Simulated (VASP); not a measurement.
# HgS (P3_221) in VASP: relaxation of cell and atoms with PBE

Aim: the relaxation of cell and atoms of HgS with PBE.

All numbers are computed with VASP 6.6.1; they aren't measurements. Logs are shortened: lines on timing, memory, paths and dates and some standing lists are left out, and cuts for length are marked.

## 1. The crystal as given

Symmetry: P3_221, No. 154, trigonal system. Conventional cell: a = 4.462 Å, b = 4.462 Å, c = 9.782 Å, α = 90.00°, β = 90.00°, γ = 120.00°. Hg (site symmetry 2) is surrounded by 2 S at 2.38 Å. S (site symmetry 2) is surrounded by 2 Hg at 2.38 Å.

Measurements of this composition are mostly on another form, of space group No. 152.

## 2. Relaxation of cell and atoms, PBE

INCAR

```
PREC     = Accurate       # precision mode
ENCUT    = 600            # plane-wave cutoff, eV
EDIFF    = 1E-7           # SCF threshold, eV
ISMEAR   = 0              # smearing method
SIGMA    = 0.03           # smearing width, eV
LREAL    = False          # projectors in reciprocal space
LASPH    = True           # aspherical terms in the spheres
NELM     = 80             # most SCF steps
ALGO     = Normal         # electronic algorithm
ISIF     = 3              # what is computed and relaxed
LWAVE    = False          # write WAVECAR
LCHARG   = False          # write CHGCAR
GGA      = PE             # functional
IBRION   = 2              # ionic algorithm
NSW      = 90             # ionic steps
EDIFFG   = -0.005         # ionic threshold
KPAR     = 2
```

KPOINTS

```
Automatic mesh
0
Gamma
  9 9 3
```

POSCAR

```
HgS                                     
1.0
    4.4624792910     -0.0000000000     -0.0000000000
   -2.2312396455      3.8646204299     -0.0000000000
   -0.0000000000      0.0000000000      9.7823757924
  Hg              S             
     3     3
Direct
     0.7682548336948154    0.0000000000000000    0.6666666667000030
     0.9999999999999979    0.7682548336948110    0.3333333332999970
     0.2317451663051866    0.2317451663051887    0.0000000000000000
     0.4488158251539811    1.0000000000000000    0.1666666667000030
     0.0000000000000036    0.4488158251539883    0.8333333332999970
     0.5511841748460152    0.5511841748460115    0.5000000000000000
```

Potentials or basis: VASP PAW PBE potentials, release 64 (Hg, S).

Command:

```bash
> cat potpaw_PBE.64/Hg/POTCAR potpaw_PBE.64/S/POTCAR > POTCAR
> mpirun -np 2 vasp_std > vasp.out
```

OUTCAR:

```text
PREC = Accurate
   ENCUT = 600
   EDIFF = 1E-7
   ISMEAR = 0
   LREAL = False
   LASPH = True
   NELM = 80
   ISIF = 3
   GGA = PE
   IBRION = 2
   NSW = 90
   EDIFFG = -0.005

 ion  position               nearest neighbor table
   1  0.768  0.000  0.667-   5 2.38   6 2.38   3 3.72   2 3.72
   2  0.000  0.768  0.333-   4 2.38   6 2.38   3 3.72   1 3.72
   3  0.232  0.232  0.000-   5 2.38   4 2.38   1 3.72   2 3.72
   4  0.449  0.000  0.167-   2 2.38   3 2.38
   5  0.000  0.449  0.833-   1 2.38   3 2.38
   6  0.551  0.551  0.500-   2 2.38   1 2.38

  LATTYP: Found a hexagonal cell.
 ALAT       =     4.4624792910
 C/A-ratio  =     2.1921392021

  Lattice vectors:

 A1 = (   4.4624792910,   0.0000000000,   0.0000000000)
 A2 = (  -2.2312396455,   3.8646204299,   0.0000000000)
 A3 = (   0.0000000000,   0.0000000000,   9.7823757924)

Analysis of symmetry for initial positions (statically):
=====================================================================
 Subroutine PRICEL returns:
 Original cell was already a primitive cell.

 Routine SETGRP: Setting up the symmetry group for a
 hexagonal supercell.

 Subroutine GETGRP returns: Found  6 space group operations
 (whereof  2 operations were pure point group operations)
 out of a pool of 24 trial point group operations.

The static configuration has the point symmetry C_2 .
 The point group associated with its full space group is D_3 .

Analysis of symmetry for dynamics (positions and initial velocities):
=====================================================================
 Subroutine PRICEL returns:
 Original cell was already a primitive cell.

 Routine SETGRP: Setting up the symmetry group for a
 hexagonal supercell.

 Subroutine GETGRP returns: Found  6 space group operations
 (whereof  2 operations were pure point group operations)
 out of a pool of 24 trial point group operations.

The dynamic configuration has the point symmetry C_2 .
 The point group associated with its full space group is D_3 .

 Subroutine INISYM returns: Found  6 space group operations
 (whereof  2 operations are pure point group operations),
 and found     1 'primitive' translations

----------------------------------------------------------------------------------------

                                     Primitive cell

  volume of cell :     168.7048

  direct lattice vectors                    reciprocal lattice vectors
     4.462479291  0.000000000  0.000000000     0.224090676  0.129378812  0.000000000
    -2.231239646  3.864620430  0.000000000     0.000000000  0.258757624  0.000000000
     0.000000000  0.000000000  9.782375792     0.000000000  0.000000000  0.102224656

  length of vectors
     4.462479291  4.462479291  9.782375792     0.258757624  0.258757624  0.102224656

  position of ions in fractional coordinates (direct lattice)
     0.768254834  0.000000000  0.666666667
     0.000000000  0.768254834  0.333333333
     0.231745166  0.231745166  0.000000000
     0.448815825  0.000000000  0.166666667
     0.000000000  0.448815825  0.833333333
     0.551184175  0.551184175  0.500000000

  ion indices of the primitive-cell ions
   primitive index   ion index
                 1           1
                 2           2
                 3           3
                 4           4
                 5           5
                 6           6

----------------------------------------------------------------------------------------

 KPOINTS: Automatic mesh

Automatic generation of k-mesh.
 Grid dimensions read from file:
 generate k-points for:    9    9    3

 Generating k-lattice:

  Cartesian coordinates                     Fractional coordinates (reciprocal lattice)
     0.024898964  0.014375424  0.000000000     0.111111111  0.000000000  0.000000000
     0.000000000  0.028750847  0.000000000     0.000000000  0.111111111  0.000000000
     0.000000000  0.000000000  0.034074885     0.000000000  0.000000000  0.333333333

  Length of vectors
     0.028750847  0.028750847  0.034074885

  Shift w.r.t. Gamma in fractional coordinates (k-lattice)
     0.000000000  0.000000000  0.000000000

 Subroutine IBZKPT returns following result:
 ===========================================

 Found     31 irreducible k-points:

 Following reciprocal coordinates:
            Coordinates               Weight
  0.000000  0.000000  0.000000      1.000000
  0.111111 -0.000000  0.000000      6.000000
  0.222222 -0.000000  0.000000      6.000000
  0.333333 -0.000000  0.000000      6.000000
  0.444444 -0.000000  0.000000      6.000000
  0.111111  0.111111  0.000000      6.000000
[... 16 lines left out ...]
  0.222222  0.111111  0.333333     12.000000
 -0.111111  0.333333  0.333333     12.000000
 [... further k-points ...]
   k-points           NKPTS =     31   k-points in BZ     NKDIM =     31   number of bands    NBANDS=     32
   number of dos      NEDOS =    301   number of ions     NIONS =      6
   total plane-waves  NPLWV = 103680
   dimension x,y,z NGX =    36 NGY =   36 NGZ =   80
   dimension x,y,z NGXF=    72 NGYF=   72 NGZF=  160
   ions per type =               3   3
   NGX,Y,Z   is equivalent  to a cutoff of  13.41, 13.41, 13.60 a.u.
   NGXF,Y,Z  is equivalent  to a cutoff of  26.82, 26.82, 27.19 a.u.
 SYSTEM =  unknown system
   PREC   = accura    normal or accurate (medium, high low for compatibility)
   ISTART =      0    job   : 0-new  1-cont  2-samecut
   ICHARG =      2    charge: 1-file 2-atom 10-const
   ISPIN  =      1    spin polarized calculation?
   LNONCOLLINEAR =      F non collinear calculations
   LSORBIT =      F    spin-orbit coupling
   LASPH  =      T    aspherical Exc in radial PAW
   ENCUT  =  600.0 eV  44.10 Ry    6.64 a.u.   8.91  8.91 19.54*2*pi/ulx,y,z
   NELM   =     80;   NELMIN=  2; NELMDL= -5     # of ELM steps
   EDIFF  = 0.1E-06   stopping-criterion for ELM
   LREAL  =      F    real-space projection
   EDIFFG = -.5E-02   stopping-criterion for IOM
   NSW    =     90    number of steps for IOM
   IBRION =      2    ionic relax: 0-MD 1-quasi-New 2-CG
   NFREE  =      1    steps in history (QN), initial steepest desc. (CG)
   ISIF   =      3    stress and relaxation
   ISYM   =      2    0-nonsym 1-usesym 2-fastsym
   POTIM  = 0.5000    time-step for ionic-motion
   TEBEG  =    0.0;   TEEND  =   0.0 temperature during run
   PSTRESS=    0.0 pullay stress
   NELECT =      54.0000    total number of electrons
   NUPDOWN=      -1.0000    fix difference up-down
   EMIN   =  10.00;   EMAX   =-10.00  energy-range for DOS
   EFERMI =   0.00;   METHOD = LEGACY
   ISMEAR =     0;   SIGMA  =   0.03  broadening in eV -4-tet -1-fermi 0-gaus
   EFERMI_NEDOS =   21; number of points for ismear=-14 and -15
   IALGO  =     38    algorithm
   IMIX   =      4    mixing-type and parameters
     AMIX     =   0.40;   BMIX     =  1.00
     AMIX_MAG =   1.60;   BMIX_MAG =  1.00
  volume/ion in A,a.u.               =      28.12       189.75
  Fermi-wavevector in a.u.,A,eV,Ry     =   1.119860  2.116228 17.062873  1.254086
  Thomas-Fermi vector in A             =   2.256502
   LORBIT       =      0    0 simple, 1 ext, 2 COOP (PROOUT), +10 PAW based schemes
   GGA     = PE    functional components
   LHFCALC =     F    Hartree Fock is set to
   AEXX    =    0.0000 exact exchange contribution
   IVDW    =     0    specifies the selected vdW correction
   LEPSILON=     F    determine dielectric tensor
   LRPA    =     F    only Hartree local field effects (RPA)
 conjugate gradient relaxation of ions
 non-spin polarized calculation
 Gauss-broadening in eV      SIGMA  =   0.03
  energy-cutoff  :      600.00
  volume of cell :      168.70
 maximum number of plane-waves:      5673
   NGX = 17   NGY = 17   NGZ = 39

--------------------------------------- Ionic step        1  -------------------------------------------

 number of electron      54.0000000 magnetization

 Free energy of the ion-electron system (eV)
  ---------------------------------------------------
  ext. energy  EPLUGINS =         0.00000000
  ---------------------------------------------------
  free energy    TOTEN  =       -13.68098419 eV

  energy without entropy =      -13.68098419  energy(sigma->0) =      -13.68098419

------------------------ aborting loop because EDIFF is reached ----------------------------------------

  FORCE on cell =-STRESS in cart. coord.  units (eV):
  Direction    XX          YY          ZZ          XY          YZ          ZX
  --------------------------------------------------------------------------------------
  -------------------------------------------------------------------------------------
  Total        0.0321992      0.0321992      0.0105334     -0.0000000      0.0000000      0.0000000
  in kB        0.3057934      0.3057934      0.1000348     -0.0000000      0.0000000      0.0000000
  external PRESSURE =       0.2372072 kB  Pullay stress =       0.0000000 kB
[... 145 lines left out ...]
  energy  without entropy=      -13.6810142452  energy(sigma->0) =      -13.68101425

--------------------------------------- Ionic step        5  -------------------------------------------

 number of electron      53.9999999 magnetization

 Free energy of the ion-electron system (eV)
  ---------------------------------------------------
  ext. energy  EPLUGINS =         0.00000000
  ---------------------------------------------------
  free energy    TOTEN  =       -13.68104343 eV

  energy without entropy =      -13.68104343  energy(sigma->0) =      -13.68104343

 E-fermi :   0.8840     XC(G=0):  -8.8315

 val. band max:        0.7163534005   @ k =   0.0000   0.0000   0.3333
 cond. band min:       2.5175298583   @ k =   0.0000   0.0000   0.0000
 fundamental gap:      1.8011764577
 Fermi energy:         0.8840349824

 k-point     1 :       0.0000    0.0000    0.0000
  band No.  band energies     occupation
      1     -11.8793      2.00000
      2     -11.0302      2.00000
      3     -11.0302      2.00000
      4      -6.1169      2.00000
      5      -6.1169      2.00000
      6      -5.6254      2.00000
[... 829 lines left out ...]
     31       5.0665      0.00000
     32       5.8140      0.00000

 [... further k-points ...]
[... 5 lines left out ...]
  --------------------------------------------------------------------------------------
  -------------------------------------------------------------------------------------
  Total        0.0017744      0.0017744     -0.0100668     -0.0000000      0.0000000      0.0000000
  in kB        0.0168330      0.0168330     -0.0955002     -0.0000000      0.0000000      0.0000000
  external PRESSURE =      -0.0206114 kB  Pullay stress =       0.0000000 kB
[... 21 lines left out ...]
  FREE ENERGIE OF THE ION-ELECTRON SYSTEM (eV)
  ---------------------------------------------------
  free  energy   TOTEN  =       -13.6810434337 eV

  energy  without entropy=      -13.6810434337  energy(sigma->0) =      -13.68104343

 reached required accuracy - stopping structural energy minimisation
```

Wall time 2.2 min (2 MPI ranks of AMD EPYC 9R45 (Zen 5), shared host); peak memory 0.4 GiB.

Results:

- Free energy: -13.6810 eV
- Relaxed volume: 28.15 Å³/atom
- Relaxed cell: a = 4.466 Å, b = 4.466 Å, c = 9.776 Å, α = 90.00°, β = 90.00°, γ = 120.00°
- Space group after relaxing (to 0.05 Å): P3_221 (No. 154)
- Energy gained by relaxing: 0.0 meV/atom
- Ionic steps: 5
- Pressure after relaxing: 0.0 GPa
- Band gap on the k mesh: 1.80 eV, indirect (least direct gap 1.83 eV)

Forces in eV/Å, atoms in the order of the input:
```
Hg  -0.003  0.000  0.000
Hg   0.001 -0.002  0.000
Hg   0.001  0.002  0.000
S    0.002  0.000  0.000
S   -0.001  0.001  0.000
S   -0.001 -0.001  0.000
```

Final structure:
```
Hg S
1.0
     4.46642    0.00000    0.00000
    -2.23321    3.86804    0.00000
     0.00000    0.00000    9.77573
Hg S
3 3
Direct
  0.76779 0.00000 0.66667
  0.00000 0.76779 0.33333
  0.23221 0.23221 0.00000
  0.44877 0.00000 0.16667
  0.00000 0.44877 0.83333
  0.55123 0.55123 0.50000
```

Caveat: spin-orbit coupling is left out, which moves the levels of the heavy elements; an odd mesh through Γ misses points on the zone boundary, where band edges often lie. A hybrid or GW would open this gap; PBE tends to underestimate it.
